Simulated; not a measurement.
# SiO2 (Cristobalite) (P4_12_12): notebook

Aim: see how the results for SiO2 (Cristobalite) move with the level of theory and the settings. Levels: BLYP+D4, PBE. Tasks: relaxation of cell and atoms, single point.

Everything below comes from runs of the program. Logs are shortened: lines on timing, memory, paths and dates and some standing lists are left out, and cuts for length are marked.

### 1 Starting point

The structure is tetragonal, space group P4_12_12 (No. 92). Conventional cell: a = 4.982 Å, b = 4.982 Å, c = 6.963 Å, α = 90.00°, β = 90.00°, γ = 90.00°. Si (site symmetry 2) has 4 O at 1.60 to 1.61 Å as nearest neighbours. O (site symmetry 1) has 2 Si at 1.60 to 1.61 Å as nearest neighbours.

### 2 Relaxation of cell and atoms, BLYP+D4

input.yaml

```yaml
crystal:
  lattice:
    - [4.982, 0.0, 0.0]
    - [0.0, 4.982, 0.0]
    - [0.0, 0.0, 6.963]
  atoms:
    - { symbol: Si, position: [0.79897, 0.20103, 0.75] }
    - { symbol: Si, position: [0.70103, 0.70103, 0.5] }
    - { symbol: Si, position: [0.20103, 0.79897, 0.25] }
    - { symbol: Si, position: [0.29897, 0.29897, 0.0] }
    - { symbol: O, position: [0.10347, 0.23989, 0.82187] }
    - { symbol: O, position: [0.26011, 0.60347, 0.07187] }
    - { symbol: O, position: [0.89653, 0.76011, 0.32187] }
    - { symbol: O, position: [0.73989, 0.39653, 0.57187] }
    - { symbol: O, position: [0.60347, 0.26011, 0.92813] }
    - { symbol: O, position: [0.76011, 0.89653, 0.67813] }
    - { symbol: O, position: [0.39653, 0.73989, 0.42813] }
    - { symbol: O, position: [0.23989, 0.10347, 0.17813] }
hamiltonian:
  xc: blyp
  pseudopotentials: { kind: paw }
  dispersion: d4
kpoints:
  mp_grid: { grid: [6, 6, 4] }
scf:
  occupations: { method: fermi_dirac, width: 0.05 }
output:
  forces: true
  stress: true
  eigenvalues: true
  write_density: true
  write_potential: true
  elf: true
  volumetric_format: npy
relax:
  f_tol: 0.01
  max_steps: 40
  cell: { stress_tol: 0.05 }
```

Potentials or basis: built-in PAW.

Started as:

```sh
$ dft run input.yaml --threads 4 --pin off --max-ram 11264MiB --backend cpu --events-out ev --progress --plain --runs-dir out
```

Output:

```text
Warning: RAYON_NUM_THREADS=4 ignored (pool sized by the plan → 4); use --threads N
Engine: dft, x86_64-unknown-linux-gnu
Pseudopotentials: kind: paw
Pseudopotential: Si, paw, valence charge 4, recommended cutoff 420 eV (normal), Si.paw
Pseudopotential: O, paw, valence charge 6, recommended cutoff 420 eV (normal), O.paw
Functional definition: BLYP
  parameter beta = 0.0042
  parameter a = 0.04918
  parameter b = 0.132
  parameter c = 0.2533
  parameter d = 0.349
  exchange = b88_x(beta = beta)
  correlation = lyp_c(a = a, b = b, c = c, d = d)
Crystal: 12 atoms, lattice volume = 172.824 Å³
Basis set: ecut = 420 eV, 3387 PW (Γ), exchange–correlation on 72×72×96 points (8 copies of the dense FFT grid, shifted against one another)
Bands: 44, of which v1, the nominal top of the filled ones, is band 32 counted from 1 (31 counted from 0)
Symmetry: 8 space group operations
Space group: P41212 (ITA 92), of the structure as read, at distance tolerance 5.6e-5 Å
k-points: 30 of 144 (time reversal used)
Non-local potential: Si, projectors of the file, l = 0: 2, l = 1: 2, l = 2: 2
Non-local potential: O, projectors of the file, l = 0: 2, l = 1: 2, l = 2: 1
PAW form: soft (Blöchl's): semilocal exchange-correlation on the pseudo side does not see the compensation charge
PAW frozen core: Si, regenerated for the run's functional, and the local potential with it (the file was generated under x = pbe(κ = 0.804, μ = 0.2195149727645171), c = pbe(β = 0.06672455060314922))
PAW frozen core: O, regenerated for the run's functional, and the local potential with it (the file was generated under x = pbe(κ = 0.804, μ = 0.2195149727645171), c = pbe(β = 0.06672455060314922))
PAW one-centre angular grid: Si, 110 points (default); XC on 64 Gauss nodes
PAW one-centre angular grid: O, 110 points (default); XC on 64 Gauss nodes
Initial density: superposition of atomic densities (neutral atoms: chi_scale 0, normalization atom), corrected by the library's trained network
Initial wavefunctions: pseudopotential atomic-orbital guess
Functional: x = b88, c = lyp
SCF iter   1: F=—  HF=-7130.527979 eV  |F-HF|=—  |Δ(HF+E_count)|=         —  Δρ=1.37e-2  dr2=1.85e-1  ethr=1.77e-3  ⟨swp⟩=6.9  Hψ=6913  notcnv=0  defer=48
[... 144 lines left out ...]
  E_vxc        = -933.616695  (∫ρ·V_xc dr)
  E_paw        = -3367.105300  (= ΣΔE_a)
  E_vpaw       = -312.668512  (= ΣTr[D̂ρ^β])
  E_aug_tail   = 0.021113  (compensation charges beyond the density's cutoff)
  E_ewald      = -2426.380348
  E_disp       = -3.607977  (pairwise vdW)
  E_core_change = 0.079827  (= ΣΔE_core)
  E_smearing   = -0.000000  (= −TS)
  E_closure    = -0.000000  (closes the sum)
  Σ components = -7130.646117   (vs F -7130.646117, Δ=0.00e0)
--- Forces (eV/Å), atoms counted from 1 ---
  atom   1  Si    -0.00014507     0.00014507     0.00000000
  atom   2  Si     0.00014507     0.00014507     0.00000000
  atom   3  Si     0.00014507    -0.00014507     0.00000000
  atom   4  Si    -0.00014507    -0.00014507     0.00000000
  atom   5  O      0.00027581     0.00001041    -0.00132391
  atom   6  O     -0.00001041     0.00027581    -0.00132391
  atom   7  O     -0.00027581    -0.00001041    -0.00132391
  atom   8  O      0.00001041    -0.00027581    -0.00132391
  atom   9  O      0.00027581    -0.00001041     0.00132391
  atom  10  O     -0.00001041    -0.00027581     0.00132391
  atom  11  O     -0.00027581     0.00001041     0.00132391
  atom  12  O      0.00001041     0.00027581     0.00132391
  max |Σ_I F_I| component: 1.75e-17 eV/Å
--- Stress (GPa, compression-positive) ---
       -0.014976      -0.000000       0.000000
       -0.000000      -0.014976      -0.000000
        0.000000      -0.000000      -0.010498
  P = ⅓ Tr σ = -0.0135 GPa (-0.135 kbar)
--- Band table (eV; the first three rows and the last of 30) ---
  k-point 0: bands = ["-16.9551", "-16.0179", "-16.0179", "-14.8885", "-14.8209", "-14.8209", "-14.8122", "-14.8117", "-6.7057", "-4.7017", "-4.7017", "-3.3035", "-3.1161", "-3.1161", "-2.6274", "-2.4390", "-0.6734", "-0.6122", "-0.6122", "0.0104", "0.3071", "0.5948", "0.8107", "0.8107", "0.8401", "0.8418", "1.1428", "1.1428", "1.6010", "1.8944", "1.8944", "2.3645", "8.1249", "11.2506", "11.2506", "11.9433", "11.9453", "11.9453", "13.0650", "13.1441", "13.8238", "13.8238", "14.2590", "14.4244"]
  k-point 1: bands = ["-16.8874", "-16.3905", "-15.6197", "-14.9872", "-14.8232", "-14.8158", "-14.8149", "-14.8114", "-6.5374", "-5.4203", "-4.0572", "-3.3756", "-3.1218", "-2.9737", "-2.7487", "-2.5268", "-0.5891", "-0.5601", "-0.4947", "0.0215", "0.3497", "0.6090", "0.6462", "0.6768", "0.7898", "0.8999", "0.9921", "1.5105", "1.6268", "1.6455", "1.9150", "2.2598", "8.5169", "10.6473", "11.3745", "11.9069", "11.9186", "12.5658", "12.6933", "13.5966", "13.6036", "13.6434", "13.9196", "14.3086"]
  k-point 2: bands = ["-16.6918", "-16.6918", "-15.2532", "-15.2532", "-14.8204", "-14.8204", "-14.8122", "-14.8122", "-6.0747", "-6.0747", "-3.6086", "-3.6086", "-2.9751", "-2.9751", "-2.7460", "-2.7460", "-0.5075", "-0.5075", "-0.1784", "-0.1784", "0.4314", "0.4314", "0.6828", "0.6828", "0.7229", "0.7229", "1.2759", "1.2759", "1.6928", "1.6928", "1.9993", "1.9993", "9.4940", "9.4940", "11.6569", "11.6569", "12.4884", "12.4884", "13.2012", "13.2012", "13.3454", "13.3454", "14.1092", "14.1092"]
  k-point 29: bands = ["-15.9672", "-15.9672", "-15.9672", "-15.9672", "-14.9198", "-14.9198", "-14.9198", "-14.9198", "-4.7902", "-4.7902", "-4.7902", "-4.7902", "-2.4348", "-2.4348", "-2.4348", "-2.4348", "-0.5909", "-0.5909", "-0.5909", "-0.5909", "0.1441", "0.1441", "0.1441", "0.1441", "1.0786", "1.0786", "1.0786", "1.0786", "1.8725", "1.8725", "1.8725", "1.8725", "11.5126", "11.5126", "11.5126", "11.5126", "12.2656", "12.2656", "12.2656", "12.2656", "12.8983", "12.8983", "12.8983", "12.8983"]
--- Relaxed structure (8 steps of the walk, 8 accepted, 3 SCFs on fresh bases) ---
  F+E_penalty+E_count = -7130.64611668 eV   max|allowed force component| = 1.324e-3 eV/Å   (the final SCF, on the basis selected at the relaxed cell)
  cell:  # Å, volume = 158.5649 Å³
    - [4.87859910080828, 1.5987580073192725e-33, 8.843831131926145e-18]
    - [1.4265012523219097e-33, 4.87859910080828, -1.205577709715076e-33]
    - [1.2360416734564785e-17, -1.684953350611416e-33, 6.66218540547883]
  atoms:
    - { symbol: Si, position: [0.8180324865893887, 0.18196751341061154, 0.75] }
    - { symbol: Si, position: [0.6819675134106116, 0.6819675134106116, 0.5] }
    - { symbol: Si, position: [0.18196751341061154, 0.8180324865893887, 0.25] }
    - { symbol: Si, position: [0.31803248658938843, 0.31803248658938843, -6.744092980479262e-19] }
    - { symbol: O, position: [0.1390101336375913, 0.2316174630864196, 0.8036857583323614] }
    - { symbol: O, position: [0.2683825369135803, 0.6390101336375912, 0.05368575833236164] }
    - { symbol: O, position: [0.8609898663624086, 0.7683825369135803, 0.3036857583323616] }
    - { symbol: O, position: [0.7316174630864195, 0.36098986636240865, 0.5536857583323617] }
    - { symbol: O, position: [0.6390101336375912, 0.2683825369135803, 0.9463142416676383] }
    - { symbol: O, position: [0.7683825369135803, 0.8609898663624086, 0.6963142416676383] }
    - { symbol: O, position: [0.36098986636240865, 0.7316174630864195, 0.4463142416676384] }
    - { symbol: O, position: [0.2316174630864196, 0.1390101336375913, 0.19631424166763833] }
```

rho_z.tsv:

```text
# z_ang	rho[e/angstrom^3]
# format = dft-planar-average/11
# lattice	4.878599101	0.000000000	0.000000000
# lattice	0.000000000	4.878599101	-0.000000000
# lattice	0.000000000	-0.000000000	6.662185405
# sites	12
# site	14	3.990852554	0.887746547	4.996639054
# site	14	3.327046098	3.327046098	3.331092703
# site	14	0.887746547	3.990852554	1.665546351
# site	14	1.551553003	1.551553003	-0.000000000
# site	8	0.678174713	1.129968747	5.354303530
# site	8	1.309330803	3.117474263	0.357664476
# site	8	4.200424388	3.748630354	2.023210827
# site	8	3.569268298	1.761124837	3.688757178
# site	8	3.117474263	1.309330803	6.304520930
# site	8	3.748630354	4.200424388	4.638974578
# site	8	1.761124837	3.569268298	2.973428227
# site	8	1.129968747	0.678174713	1.307881876
0.000000	4.305447e-1
0.148049	4.328217e-1
0.296097	4.322637e-1
0.444146	4.156902e-1
0.592194	3.821893e-1
0.740243	3.495481e-1
[... 37 lines left out ...]
6.366088	4.322637e-1
6.514137	4.328217e-1
```

Run time: 51 s. Hardware: 4 threads of Intel Xeon Platinum 8488C (Sapphire Rapids), shared host; peak memory 0.66 GiB.

What came out:

```yaml
Free_energy: -7130.6461 eV
Relaxed_volume: 13.21 Å³/atom
Relaxed_cell: a = 4.879 Å, b = 4.879 Å, c = 6.662 Å, α = 90.00°, β = 90.00°, γ = 90.00°
Space_group_after_relaxing_to_0.05_Å: P4_12_12 (No. 92)
Energy_gained_by_relaxing: 14.7 meV/atom
Ionic_steps: 11
Pressure_after_relaxing: 0.0 GPa
Band_gap_on_the_k_mesh: 5.76 eV, direct
```

Step by step:
| step | energy change (eV) | largest force (eV/Å) | volume (Å³) |
| --- | --- | --- | --- |
| 1 | 0.0000 | 0.4123 | 172.82 |
| 2 | -0.0532 | 0.2979 | 174.16 |
| 3 | -0.0938 | 0.0904 | 175.13 |
| 4 | -0.1115 | 0.0734 | 173.56 |
| 5 | -0.2056 | 0.1741 | 157.36 |
| 6 | -0.2064 | 0.0039 | 161.34 |
| 7 | -0.1734 | 0.0046 | 161.34 |
| 8 | -0.1851 | 0.0042 | 159.17 |
| 9 | -0.1762 | 0.0041 | 159.17 |
| 10 | -0.1790 | 0.0014 | 158.56 |
| 11 | -0.1764 | 0.0014 | 158.56 |

Final structure:
```xyz
12
Lattice="4.8786 0.0000 0.0000 0.0000 4.8786 0.0000 0.0000 0.0000 6.6622" Properties=species:S:1:pos:R:3 pbc="T T T"
Si    3.9909    0.8877    4.9966
Si    3.3270    3.3270    3.3311
Si    0.8877    3.9909    1.6655
Si    1.5516    1.5516    0.0000
O     0.6782    1.1300    5.3543
O     1.3093    3.1175    0.3577
O     4.2004    3.7486    2.0232
O     3.5693    1.7611    3.6888
O     3.1175    1.3093    6.3045
O     3.7486    4.2004    4.6390
O     1.7611    3.5693    2.9734
O     1.1300    0.6782    1.3079
```

Caveat: the plane-wave basis is chosen anew once the cell has moved, so the energies of steps on either side of that aren't comparable; the pressure holds a Pulay correction of +0.7 GPa for the finite cutoff; the PAW data sets come from PBE, with cores solved anew for the run's functional, which leaves a small shift of forces and pressure. BLYP gaps usually lie below the measured ones, often by a third to a half.

### 3 Single point, PBE

Changes to input.yaml since step 2:

```diff
@@ -19,5 +19,4 @@
 hamiltonian:
-  xc: blyp
+  xc: pbe
   pseudopotentials: { kind: paw }
-  dispersion: d4
 kpoints:
@@ -25,3 +24,3 @@
 scf:
-  occupations: { method: fermi_dirac, width: 0.05 }
+  occupations: { method: gaussian, width: 0.015 }
 output:
@@ -30,9 +29 @@
   eigenvalues: true
-  write_density: true
-  write_potential: true
-  elf: true
-  volumetric_format: npy
-relax:
-  f_tol: 0.01
-  max_steps: 40
-  cell: { stress_tol: 0.05 }
```

Potentials or basis: built-in PAW.

Started as:

```sh
$ dft run input.yaml --threads 4 --pin off --max-ram 11264MiB --backend cpu --events-out ev --progress --plain --runs-dir out
```

Output:

```text
Warning: RAYON_NUM_THREADS=4 ignored (pool sized by the plan → 4); use --threads N
[... 4 set-up lines as earlier in the session ...]
Functional definition: PBE
  parameter kappa = 0.804
  parameter beta = 0.06672455060314922
  exchange = pbe_x(kappa = kappa, mu = beta*pi^2/3)
  correlation = pbe_c(beta = beta)
Crystal: 12 atoms, lattice volume = 172.824 Å³
Basis set: ecut = 420 eV, 3387 PW (Γ), exchange–correlation on 72×72×96 points (8 copies of the dense FFT grid, shifted against one another)
Bands: 44, of which v1, the nominal top of the filled ones, is band 32 counted from 1 (31 counted from 0)
[... 2 set-up lines as earlier in the session ...]
k-points: 30 of 144 (time reversal used)
[... 7 set-up lines as earlier in the session ...]
Functional: x = pbe(κ = 0.804, μ = 0.2195149727645171), c = pbe(β = 0.06672455060314922)
SCF iter   1: F=—  HF=-7096.245383 eV  |F-HF|=—  |Δ(HF+E_count)|=         —  Δρ=9.75e-4  dr2=4.44e-4  ethr=1.77e-3  ⟨swp⟩=7.9  Hψ=6855  notcnv=0  defer=17
preconditioner: auto → Resta (q_TF=auto, 2.312 Å⁻¹)  ε∞=2.8  [insulator: Δε(μ)=5.756 eV  Ē_g=16.801 eV  σ=0.015 eV  W_gap=1.00  n_scr=36 (ndim 8)  ℏωp=22.6 eV  f_vac=0.232  D(μ)=0.00/eV (n_scr^D=0)  ε∞_Penn≈2.8]
SCF iter   2: F=—  HF=-7096.248469 eV  |F-HF|=—  |Δ(HF+E_count)|=   3.09e-3  Δρ=5.11e-4  dr2=1.27e-4  ethr=6.93e-7  ⟨swp⟩=3.0  Hψ=3260  notcnv=0  defer=153
SCF iter   3: F=—  HF=-7096.249394 eV  |F-HF|=—  |Δ(HF+E_count)|=   9.25e-4  Δρ=1.71e-4  dr2=2.91e-5  ethr=1.99e-7  ⟨swp⟩=2.0  Hψ=2333  notcnv=0  defer=63
automatic band count: iteration 3 solves 41 bands in place of 44: the levels show a gap, and the empty bands left out lie too high to hold charge; the band table lists the bands solved (type scf.n_extra_bands for more)
SCF iter   4: F=—  HF=-7096.249955 eV  |F-HF|=—  |Δ(HF+E_count)|=   5.61e-4  Δρ=3.90e-5  dr2=1.22e-6  ethr=4.55e-8  ⟨swp⟩=2.0  Hψ=1893  notcnv=0  defer=63
SCF iter   5: F=—  HF=-7096.249957 eV  |F-HF|=—  |Δ(HF+E_count)|=   1.55e-6  Δρ=1.65e-5  dr2=2.72e-7  ethr=1.91e-9  ⟨swp⟩=3.0  Hψ=2205  notcnv=0  defer=63
SCF iter   6: F=-7096.249957 eV  HF=-7096.249957 eV  |F-HF|=6.64e-9  |Δ(HF+E_count)|=   5.15e-7  Δρ=1.74e-6  dr2=3.98e-9  ethr=1.56e-10  ⟨swp⟩=9.8  Hψ=5498  notcnv=0
SCF 1 converged in 6 iterations: F = -7096.249957 eV  dr2 = 3.98e-9
SCF converged after 6 iterations
Free energy (F): -7096.249957 eV
Harris-Foulkes:  -7096.249957 eV  (|F-HF|=6.64e-9)
Internal energy: -7096.249957 eV  (E = F + TS)
E sigma→0 (E₀):  -7096.249957 eV
Fermi energy:    4.228278 eV
--- Per-component energies (eV) ---
  E_band       = -357.986784
  E_kinetic    = 1614.943699
  E_local      = -4548.952149  (includes V_loc(G=0)·N_el)
  E_nonlocal   = 482.288605
  E_hartree    = 1675.482250
  E_xc         = -818.109818
  E_vxc        = -949.670651  (∫ρ·V_xc dr)
  E_paw        = -3326.094025  (= ΣΔE_a)
  E_vpaw       = -307.582273  (= ΣTr[D̂ρ^β])
  E_aug_tail   = 0.020893  (compensation charges beyond the density's cutoff)
  E_ewald      = -2175.829413
  E_smearing   = -0.000000  (= −TS)
  E_closure    = -0.000000  (closes the sum)
  Σ components = -7096.249957   (vs F -7096.249957, Δ=0.00e0)
--- Forces (eV/Å), atoms counted from 1 ---
  atom   1  Si     0.09954353    -0.09954353    -0.00000000
  atom   2  Si    -0.09954353    -0.09954353     0.00000000
  atom   3  Si    -0.09954353     0.09954353    -0.00000000
  atom   4  Si     0.09954353     0.09954353     0.00000000
  atom   5  O      0.09386022    -0.07896716    -0.39036002
  atom   6  O      0.07896716     0.09386022    -0.39036002
  atom   7  O     -0.09386022     0.07896716    -0.39036002
  atom   8  O     -0.07896716    -0.09386022    -0.39036002
  atom   9  O      0.09386022     0.07896716     0.39036002
  atom  10  O      0.07896716    -0.09386022     0.39036002
  atom  11  O     -0.09386022    -0.07896716     0.39036002
  atom  12  O     -0.07896716     0.09386022     0.39036002
  max |Σ_I F_I| component: 1.11e-16 eV/Å
--- Stress (GPa, compression-positive) ---
        6.076961       0.000000      -0.000000
        0.000000       6.076961      -0.000000
       -0.000000      -0.000000       6.725243
  P = ⅓ Tr σ = 6.2931 GPa (62.931 kbar)
--- Band table (eV; the first three rows and the last of 30) ---
  k-point 0: bands = ["-18.1396", "-17.2332", "-17.2332", "-16.0574", "-16.0061", "-16.0025", "-15.9899", "-15.9899", "-8.1928", "-6.0688", "-6.0688", "-4.4689", "-4.3454", "-4.3454", "-3.8530", "-3.6869", "-1.6283", "-1.6095", "-1.6095", "-1.0543", "-0.9667", "-0.6955", "-0.4765", "-0.4331", "-0.4331", "0.0353", "0.0353", "0.1483", "0.6890", "1.0758", "1.0758", "1.3476", "7.1089", "10.2291", "10.2291", "10.6380", "10.6380", "11.0594", "11.3794", "12.5370", "12.5370"]
  k-point 1: bands = ["-18.0762", "-17.6012", "-16.8287", "-16.1635", "-16.0042", "-16.0001", "-15.9937", "-15.9903", "-8.0152", "-6.8342", "-5.3676", "-4.5607", "-4.3179", "-4.2365", "-3.9565", "-3.7909", "-1.5820", "-1.5717", "-1.4853", "-0.9999", "-0.8970", "-0.6725", "-0.6296", "-0.5163", "-0.4723", "-0.3454", "0.2739", "0.4815", "0.7347", "0.8845", "1.0437", "1.2332", "7.4536", "9.4521", "10.4496", "10.7869", "11.0563", "11.1109", "11.2111", "12.2314", "12.3037"]
  k-point 2: bands = ["-17.8914", "-17.8914", "-16.4464", "-16.4464", "-15.9994", "-15.9994", "-15.9947", "-15.9947", "-7.5264", "-7.5264", "-4.8506", "-4.8506", "-4.1628", "-4.1628", "-4.0228", "-4.0228", "-1.5303", "-1.5303", "-1.1826", "-1.1826", "-0.7436", "-0.7436", "-0.5827", "-0.5827", "-0.5820", "-0.5820", "0.5587", "0.5587", "0.8364", "0.8364", "0.9548", "0.9548", "8.3431", "8.3431", "10.8715", "10.8715", "11.0482", "11.0482", "11.7933", "11.7933", "11.9879"]
  k-point 29: bands = ["-17.1959", "-17.1959", "-17.1959", "-17.1959", "-16.0681", "-16.0681", "-16.0681", "-16.0681", "-6.0865", "-6.0865", "-6.0865", "-6.0865", "-3.7357", "-3.7357", "-3.7357", "-3.7357", "-1.6480", "-1.6480", "-1.6480", "-1.6480", "-0.9027", "-0.9027", "-0.9027", "-0.9027", "-0.0052", "-0.0052", "-0.0052", "-0.0052", "0.7139", "0.7139", "0.7139", "0.7139", "10.6400", "10.6400", "10.6400", "10.6401", "11.2294", "11.2294", "11.2294", "11.2294", "11.8297"]
```

It took 3.5 s on 4 threads of Intel Xeon Platinum 8488C (Sapphire Rapids), shared host; peak memory 0.6 GiB.

What came out:

| Item | Value |
| --- | --- |
| Free energy | -7096.2500 eV |
| Pressure | 6.3 GPa |
| Largest force | 0.409 eV/Å |
| Band gap on the k mesh | 5.76 eV, direct |

Forces in eV/Å, atoms in the order of the input:
```
Si   0.100 -0.100  0.000
Si  -0.100 -0.100  0.000
Si  -0.100  0.100  0.000
Si   0.100  0.100  0.000
O    0.094 -0.079 -0.390
O    0.079  0.094 -0.390
O   -0.094  0.079 -0.390
O   -0.079 -0.094 -0.390
O    0.094  0.079  0.390
O    0.079 -0.094  0.390
O   -0.094 -0.079  0.390
O   -0.079  0.094  0.390
```

Levels at points of the mesh, in eV from the valence-band top:
```csv
k point,band 28,band 29,band 30,band 31,band 32,band 33,band 34,band 35,band 36,band 37
"(0.00, 0.00, 0.00)",-1.20,-0.66,-0.27,-0.27,0.00,5.76,8.88,8.88,9.29,9.29
"(0.00, 0.00, -0.50)",-0.79,-0.51,-0.51,-0.39,-0.39,7.00,7.00,9.52,9.52,9.70
"(0.00, -0.50, 0.00)",-1.02,-0.65,-0.65,-0.47,-0.47,7.80,7.80,9.33,9.33,9.83
"(0.00, -0.50, -0.50)",-0.99,-0.94,-0.94,-0.17,-0.17,8.14,8.14,8.97,8.97,9.34
"(-0.50, -0.50, 0.00)",-1.34,-0.60,-0.60,-0.55,-0.55,8.78,8.78,8.91,8.91,9.92
"(-0.50, -0.50, -0.50)",-1.35,-0.63,-0.63,-0.63,-0.63,9.29,9.29,9.29,9.29,9.88
```

Caveat: the pressure holds a Pulay correction of +0.5 GPa for the finite cutoff; the cell was measured hot, at 340 K.
